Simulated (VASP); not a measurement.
# GaP (P6_3mc) in VASP: band structure with LDA

Aim: the band structure of GaP with LDA.

All numbers are computed with VASP 6.6.1; they aren't measurements. Logs are shortened: lines on timing, memory, paths and dates and some standing lists are left out, and cuts for length are marked.

## (1) The crystal as given

It takes space group P6_3mc (No. 186, hexagonal). The conventional cell has a = 3.799 Å, b = 3.799 Å, c = 6.265 Å, α = 90.00°, β = 90.00°, γ = 120.00°. Around Ga (site symmetry 3m) lie 4 P at 2.33 to 2.34 Å. P (site symmetry 3m) is surrounded by 4 Ga at 2.33 to 2.34 Å.

Measurements of this composition are mostly on another form, of space group No. 216.

## (2) Band structure, LDA

POSCAR reads:

```
GaP
1.0
    3.7989960000      0.0000000000      0.0000000000
   -1.8994980000      3.2900270000      0.0000000000
    0.0000000000      0.0000000000      6.2650710000
Ga P
2 2
Direct
    0.6666667000      0.3333333000      0.5001077000
    0.3333333000      0.6666667000      0.0001076700
    0.6666667000      0.3333333000      0.8738923000
    0.3333333000      0.6666667000      0.3738923000
```

INCAR.step1 reads:

```
SYSTEM = GaP
PREC = Accurate ; ENCUT = 520
EDIFF = 1E-7 ; ISMEAR = 0
SIGMA = 0.02 ; LREAL = .FALSE.
LASPH = .TRUE. ; NELM = 80
ALGO = Fast ; ISIF = 2
LWAVE = .FALSE. ; LCHARG = .TRUE.
NBANDS = 26
```

KPOINTS.step1 reads:

```
Automatic mesh
0
G
  9 9 4
  0 0 0
```

INCAR.step2 reads:

```
SYSTEM = GaP
PREC = Accurate ; ENCUT = 520
EDIFF = 1E-7 ; ISMEAR = 0
SIGMA = 0.05 ; LREAL = .FALSE.
LASPH = .TRUE. ; NELM = 80
ALGO = Fast ; ISIF = 2
LWAVE = .FALSE. ; LCHARG = .FALSE.
NBANDS = 26 ; ICHARG = 11
```

KPOINTS.step2 reads:

```
path GMKGALHA,LM,KH
20
line-mode
reciprocal
 0.0000000000  0.0000000000  0.0000000000  G
 0.5000000000  0.0000000000  0.0000000000  M

 0.5000000000  0.0000000000  0.0000000000  M
 0.3333333333  0.3333333333  0.0000000000  K

 0.3333333333  0.3333333333  0.0000000000  K
 0.0000000000  0.0000000000  0.0000000000  G

 0.0000000000  0.0000000000  0.0000000000  G
 0.0000000000  0.0000000000  0.5000000000  A

 0.0000000000  0.0000000000  0.5000000000  A
 0.5000000000  0.0000000000  0.5000000000  L

 0.5000000000  0.0000000000  0.5000000000  L
 0.3333333333  0.3333333333  0.5000000000  H

 0.3333333333  0.3333333333  0.5000000000  H
 0.0000000000  0.0000000000  0.5000000000  A

 0.5000000000  0.0000000000  0.5000000000  L
 0.5000000000  0.0000000000  0.0000000000  M

 0.3333333333  0.3333333333  0.0000000000  K
 0.3333333333  0.3333333333  0.5000000000  H
```

Potentials or basis: VASP PAW LDA potentials, release 64 (Ga_d, P).

Run with:

```bash
$ cat potpaw_LDA.64/Ga_d/POTCAR potpaw_LDA.64/P/POTCAR > POTCAR
$ cp INCAR.step1 INCAR
$ cp KPOINTS.step1 KPOINTS
$ mpirun -np 1 vasp_std > vasp.out
$ cp INCAR.step2 INCAR
$ cp KPOINTS.step2 KPOINTS
$ mpirun -np 1 vasp_std > vasp.out
```

OUTCAR:

```text
SYSTEM = GaP
   PREC = Accurate
   ENCUT = 520
   EDIFF = 1E-7
   ISMEAR = 0
   LREAL = .FALSE.
   LASPH = .TRUE.
   NELM = 80
   ISIF = 2
   ICHARG = 11

 ion  position               nearest neighbor table
   1  0.667  0.333  0.500-   4 2.33   4 2.33   4 2.33   3 2.34
   2  0.333  0.667  0.000-   3 2.33   3 2.33   3 2.33   4 2.34
   3  0.667  0.333  0.874-   2 2.33   2 2.33   2 2.33   1 2.34
   4  0.333  0.667  0.374-   1 2.33   1 2.33   1 2.33   2 2.34

  LATTYP: Found a hexagonal cell.
 ALAT       =     3.7989960000
 C/A-ratio  =     1.6491386145

  Lattice vectors:

 A1 = (   3.7989960000,   0.0000000000,   0.0000000000)
 A2 = (  -1.8994980000,   3.2900270000,   0.0000000000)
 A3 = (   0.0000000000,   0.0000000000,   6.2650710000)

Analysis of symmetry for initial positions (statically):
=====================================================================
 Subroutine PRICEL returns:
 Original cell was already a primitive cell.

 Routine SETGRP: Setting up the symmetry group for a
 hexagonal supercell.

 Subroutine GETGRP returns: Found 12 space group operations
 (whereof  6 operations were pure point group operations)
 out of a pool of 24 trial point group operations.

The static configuration has the point symmetry C_3v.
 The point group associated with its full space group is C_6v.

Analysis of symmetry for dynamics (positions and initial velocities):
=====================================================================
 Subroutine PRICEL returns:
 Original cell was already a primitive cell.

 Routine SETGRP: Setting up the symmetry group for a
 hexagonal supercell.

 Subroutine GETGRP returns: Found 12 space group operations
 (whereof  6 operations were pure point group operations)
 out of a pool of 24 trial point group operations.

The dynamic configuration has the point symmetry C_3v.
 The point group associated with its full space group is C_6v.

 Subroutine INISYM returns: Found 12 space group operations
 (whereof  6 operations are pure point group operations),
 and found     1 'primitive' translations

----------------------------------------------------------------------------------------

                                     Primitive cell

  volume of cell :      78.3059

  direct lattice vectors                    reciprocal lattice vectors
     3.798996000  0.000000000  0.000000000     0.263227442  0.151974437  0.000000000
    -1.899498000  3.290027000  0.000000000     0.000000000  0.303948873  0.000000000
     0.000000000  0.000000000  6.265071000     0.000000000  0.000000000  0.159615111

  length of vectors
     3.798996000  3.798995961  6.265071000     0.303948870  0.303948873  0.159615111

  position of ions in fractional coordinates (direct lattice)
     0.666666700  0.333333300  0.500107700
     0.333333300  0.666666700  0.000107670
     0.666666700  0.333333300  0.873892300
     0.333333300  0.666666700  0.373892300

  ion indices of the primitive-cell ions
   primitive index   ion index
                 1           1
                 2           2
                 3           3
                 4           4

----------------------------------------------------------------------------------------

 KPOINTS: path GMKGALHA,LM,KH

Interpolating k-points between supplied coordinates.

 Line segments in fractional coordinates (reciprocal lattice):
    0.000000  0.000000  0.000000  ...  0.500000  0.000000  0.000000
    0.500000  0.000000  0.000000  ...  0.333333  0.333333  0.000000
    0.333333  0.333333  0.000000  ...  0.000000  0.000000  0.000000
    0.000000  0.000000  0.000000  ...  0.000000  0.000000  0.500000
    0.000000  0.000000  0.500000  ...  0.500000  0.000000  0.500000
    0.500000  0.000000  0.500000  ...  0.333333  0.333333  0.500000
    0.333333  0.333333  0.500000  ...  0.000000  0.000000  0.500000
    0.500000  0.000000  0.500000  ...  0.500000  0.000000  0.000000
    0.333333  0.333333  0.000000  ...  0.333333  0.333333  0.500000

 Generated    20 points on each line segment, for a total of    180 k-points:

 Following reciprocal coordinates:
            Coordinates               Weight
  0.000000  0.000000  0.000000      0.005556
  0.026316  0.000000  0.000000      0.005556
  0.052632  0.000000  0.000000      0.005556
  0.078947  0.000000  0.000000      0.005556
  0.105263  0.000000  0.000000      0.005556
  0.131579  0.000000  0.000000      0.005556
[... 16 lines left out ...]
  0.482456  0.035088  0.000000      0.005556
  0.473684  0.052632  0.000000      0.005556
 [... further k-points ...]
   k-points           NKPTS =    180   k-points in BZ     NKDIM =    180   number of bands    NBANDS=     26
   number of dos      NEDOS =    301   number of ions     NIONS =      4
   total plane-waves  NPLWV =  37632
   dimension x,y,z NGX =    28 NGY =   28 NGZ =   48
   dimension x,y,z NGXF=    56 NGYF=   56 NGZF=   96
   ions per type =               2   2
   NGX,Y,Z   is equivalent  to a cutoff of  12.25, 12.25, 12.74 a.u.
   NGXF,Y,Z  is equivalent  to a cutoff of  24.51, 24.51, 25.47 a.u.
 SYSTEM =  GaP
   PREC   = accura    normal or accurate (medium, high low for compatibility)
   ISTART =      0    job   : 0-new  1-cont  2-samecut
   ICHARG =     11    charge: 1-file 2-atom 10-const
   ISPIN  =      1    spin polarized calculation?
   LNONCOLLINEAR =      F non collinear calculations
   LSORBIT =      F    spin-orbit coupling
   LASPH  =      T    aspherical Exc in radial PAW
   ENCUT  =  520.0 eV  38.22 Ry    6.18 a.u.   7.06  7.06 11.65*2*pi/ulx,y,z
   NELM   =     80;   NELMIN=  2; NELMDL=  0     # of ELM steps
   EDIFF  = 0.1E-06   stopping-criterion for ELM
   LREAL  =      F    real-space projection
   EDIFFG = 0.1E-05   stopping-criterion for IOM
   NSW    =      0    number of steps for IOM
   IBRION =     -1    ionic relax: 0-MD 1-quasi-New 2-CG
   NFREE  =      0    steps in history (QN), initial steepest desc. (CG)
   ISIF   =      2    stress and relaxation
   ISYM   =      2    0-nonsym 1-usesym 2-fastsym
   POTIM  = 0.5000    time-step for ionic-motion
   TEBEG  =    0.0;   TEEND  =   0.0 temperature during run
   PSTRESS=    0.0 pullay stress
   NELECT =      36.0000    total number of electrons
   NUPDOWN=      -1.0000    fix difference up-down
   EMIN   =  10.00;   EMAX   =-10.00  energy-range for DOS
   EFERMI =   0.00;   METHOD = LEGACY
   ISMEAR =     0;   SIGMA  =   0.05  broadening in eV -4-tet -1-fermi 0-gaus
   EFERMI_NEDOS =   21; number of points for ismear=-14 and -15
   IALGO  =     68    algorithm
   IMIX   =      4    mixing-type and parameters
     AMIX     =   0.40;   BMIX     =  1.00
     AMIX_MAG =   1.60;   BMIX_MAG =  1.00
  volume/ion in A,a.u.               =      19.58       132.11
  Fermi-wavevector in a.u.,A,eV,Ry     =   1.263507  2.387682 21.721011  1.596449
  Thomas-Fermi vector in A             =   2.396860
   LORBIT       =      0    0 simple, 1 ext, 2 COOP (PROOUT), +10 PAW based schemes
   GGA     = CA    functional components
   LHFCALC =     F    Hartree Fock is set to
   AEXX    =    0.0000 exact exchange contribution
   IVDW    =     0    specifies the selected vdW correction
   LEPSILON=     F    determine dielectric tensor
   LRPA    =     F    only Hartree local field effects (RPA)
 non-spin polarized calculation
 RMM-DIIS sequential band-by-band and
 Gauss-broadening in eV      SIGMA  =   0.05
  energy-cutoff  :      520.00
  volume of cell :       78.31
 maximum number of plane-waves:      2136

 number of electron      35.9999999 magnetization

 Free energy of the ion-electron system (eV)
  ---------------------------------------------------
  ext. energy  EPLUGINS =         0.00000000
  ---------------------------------------------------
  free energy    TOTEN  =       -19.43665938 eV

  energy without entropy =      -19.43665938  energy(sigma->0) =      -19.43665938

 E-fermi :   5.2151     XC(G=0): -10.3093

 val. band max:        4.9600160644   @ k =   0.0000   0.0000   0.0000
 cond. band min:       6.2618870398   @ k =   0.0000   0.0000   0.0000
 fundamental gap:      1.3018709754
 Fermi energy:         5.2150778995

 k-point     1 :       0.0000    0.0000    0.0000
  band No.  band energies     occupation
      1     -10.0046      2.00000
      2      -9.9179      2.00000
      3      -9.9124      2.00000
      4      -9.9124      2.00000
      5      -9.8968      2.00000
      6      -9.8968      2.00000
[... 18 lines left out ...]
     25      10.4367      0.00000
     26      12.8531      0.00000

 k-point     2 :       0.0263    0.0000    0.0000
  band No.  band energies     occupation
      1     -10.0048      2.00000
      2      -9.9178      2.00000
      3      -9.9131      2.00000
      4      -9.9122      2.00000
      5      -9.8965      2.00000
      6      -9.8965      2.00000
[... 18 lines left out ...]
     25      10.4670      0.00000
     26      12.8250      0.00000

 k-point     3 :       0.0526    0.0000    0.0000
  band No.  band energies     occupation
      1     -10.0054      2.00000
      2      -9.9177      2.00000
      3      -9.9147      2.00000
      4      -9.9114      2.00000
      5      -9.8957      2.00000
      6      -9.8955      2.00000
[... 18 lines left out ...]
     25      10.5565      0.00000
     26      12.5800      0.00000

 k-point     4 :       0.0789    0.0000    0.0000
  band No.  band energies     occupation
      1     -10.0064      2.00000
      2      -9.9199      2.00000
      3      -9.9149      2.00000
      4      -9.9102      2.00000
      5      -9.8944      2.00000
      6      -9.8940      2.00000
[... 18 lines left out ...]
     25      10.7015      0.00000
     26      12.2896      0.00000

 k-point     5 :       0.1053    0.0000    0.0000
  band No.  band energies     occupation
      1     -10.0077      2.00000
      2      -9.9245      2.00000
      3      -9.9136      2.00000
      4      -9.9086      2.00000
      5      -9.8925      2.00000
      6      -9.8919      2.00000
[... 18 lines left out ...]
     25      10.8967      0.00000
     26      11.9628      0.00000

 k-point     6 :       0.1316    0.0000    0.0000
  band No.  band energies     occupation
      1     -10.0095      2.00000
      2      -9.9303      2.00000
      3      -9.9118      2.00000
      4      -9.9067      2.00000
      5      -9.8901      2.00000
      6      -9.8894      2.00000
[... 427 lines left out ...]
 k-point    21 :       0.5000    0.0000    0.0000
  band No.  band energies     occupation
      1     -10.0379      2.00000
      2     -10.0074      2.00000
      3      -9.8891      2.00000
      4      -9.8876      2.00000
      5      -9.8549      2.00000
      6      -9.8512      2.00000
[... 18 lines left out ...]
     25      12.9894      0.00000
     26      14.4179      0.00000

 k-point    22 :       0.4912    0.0175    0.0000
  band No.  band energies     occupation
      1     -10.0378      2.00000
      2     -10.0074      2.00000
      3      -9.8891      2.00000
      4      -9.8876      2.00000
      5      -9.8550      2.00000
      6      -9.8512      2.00000
[... 18 lines left out ...]
     25      12.9872      0.00000
     26      14.4479      0.00000

 k-point    23 :       0.4825    0.0351    0.0000
  band No.  band energies     occupation
      1     -10.0375      2.00000
      2     -10.0074      2.00000
      3      -9.8891      2.00000
      4      -9.8876      2.00000
      5      -9.8552      2.00000
      6      -9.8513      2.00000
[... 18 lines left out ...]
     25      12.9804      0.00000
     26      14.4386      0.00000

 k-point    24 :       0.4737    0.0526    0.0000
  band No.  band energies     occupation
      1     -10.0371      2.00000
      2     -10.0074      2.00000
      3      -9.8893      2.00000
      4      -9.8873      2.00000
      5      -9.8555      2.00000
      6      -9.8515      2.00000
[... 18 lines left out ...]
     25      12.9690      0.00000
     26      14.5010      0.00000

 [... further k-points ...]

------------------------ aborting loop because EDIFF is reached ----------------------------------------

  FORCE on cell =-STRESS in cart. coord.  units (eV):
  Direction    XX          YY          ZZ          XY          YZ          ZX
  --------------------------------------------------------------------------------------
  -------------------------------------------------------------------------------------
  Total        2.3917976      2.3917975      0.2968762      0.0000000      0.0000000     -0.0000000
  in kB       48.9373799     48.9373786      6.0742365      0.0000000      0.0000000     -0.0000000
  external PRESSURE =      34.6496650 kB  Pullay stress =       0.0000000 kB

 VOLUME and BASIS-vectors are now :
 -----------------------------------------------------------------------------
  energy-cutoff  :      520.00
  volume of cell :       78.31
      direct lattice vectors                 reciprocal lattice vectors
     3.798996000  0.000000000  0.000000000     0.263227442  0.151974437  0.000000000
    -1.899498000  3.290027000  0.000000000     0.000000000  0.303948873  0.000000000
     0.000000000  0.000000000  6.265071000     0.000000000  0.000000000  0.159615111

 POSITION                                       TOTAL-FORCE (eV/Angst)
 -----------------------------------------------------------------------------------
      1.89950      1.09668      3.13321        -0.000000     -0.000000      0.203812
     -0.00000      2.19335      0.00067         0.000000      0.000000      0.203812
      1.89950      1.09668      5.47500         0.000000     -0.000000     -0.203812
     -0.00000      2.19335      2.34246         0.000000     -0.000000     -0.203812
 -----------------------------------------------------------------------------------
    total drift:                               -0.000084      0.000049     -0.082051

  FREE ENERGIE OF THE ION-ELECTRON SYSTEM (eV)
  ---------------------------------------------------
  free  energy   TOTEN  =       -19.4366593796 eV

  energy  without entropy=      -19.4366593796  energy(sigma->0) =      -19.43665938
```

It took 7.8 min on 1 thread of AMD EPYC 7R43 (Zen 3), shared host; peak memory 0.35 GiB.

What came out:

```
Band gap on the k mesh  : 1.30 eV, direct
Band gap along the path : 1.30 eV, direct
```

Levels at the corners of the path, in eV from the valence-band top:
| point | band 15 | band 16 | band 17 | band 18 | band 19 | band 20 | band 21 | band 22 |
| --- | --- | --- | --- | --- | --- | --- | --- | --- |
| Γ | -1.31 | -0.20 | 0.00 | 0.00 | 1.30 | 1.92 | 3.53 | 3.53 |
| M | -4.43 | -2.90 | -2.65 | -1.28 | 1.33 | 2.83 | 3.67 | 4.53 |
| M | -4.43 | -2.90 | -2.65 | -1.28 | 1.33 | 2.83 | 3.67 | 4.53 |
| K | -4.96 | -3.31 | -3.31 | -3.05 | 1.95 | 5.05 | 5.05 | 6.72 |
| K | -4.96 | -3.31 | -3.31 | -3.05 | 1.95 | 5.05 | 5.05 | 6.72 |
| Γ | -1.31 | -0.20 | 0.00 | 0.00 | 1.30 | 1.92 | 3.53 | 3.53 |
| Γ | -1.31 | -0.20 | 0.00 | 0.00 | 1.30 | 1.92 | 3.53 | 3.53 |
| A | -0.75 | -0.75 | -0.75 | -0.75 | 2.10 | 2.10 | 4.33 | 4.33 |
| A | -0.75 | -0.75 | -0.75 | -0.75 | 2.10 | 2.10 | 4.33 | 4.33 |
| L | -2.30 | -2.30 | -2.22 | -2.22 | 1.55 | 1.55 | 2.88 | 2.88 |
| L | -2.30 | -2.30 | -2.22 | -2.22 | 1.55 | 1.55 | 2.88 | 2.88 |
| H | -4.20 | -4.20 | -1.84 | -1.84 | 2.38 | 2.38 | 4.65 | 4.65 |
| H | -4.20 | -4.20 | -1.84 | -1.84 | 2.38 | 2.38 | 4.65 | 4.65 |
| A | -0.75 | -0.75 | -0.75 | -0.75 | 2.10 | 2.10 | 4.33 | 4.33 |
| L | -2.30 | -2.30 | -2.22 | -2.22 | 1.55 | 1.55 | 2.88 | 2.88 |
| M | -4.43 | -2.90 | -2.65 | -1.28 | 1.33 | 2.83 | 3.67 | 4.53 |
| K | -4.96 | -3.31 | -3.31 | -3.05 | 1.95 | 5.05 | 5.05 | 6.72 |
| H | -4.20 | -4.20 | -1.84 | -1.84 | 2.38 | 2.38 | 4.65 | 4.65 |

Caveat: the log is that of the step along the path at fixed density, whose energy, stress, charges and moments have no meaning. Expect the measured gap to be larger: semilocal functionals such as LDA lack the derivative discontinuity.
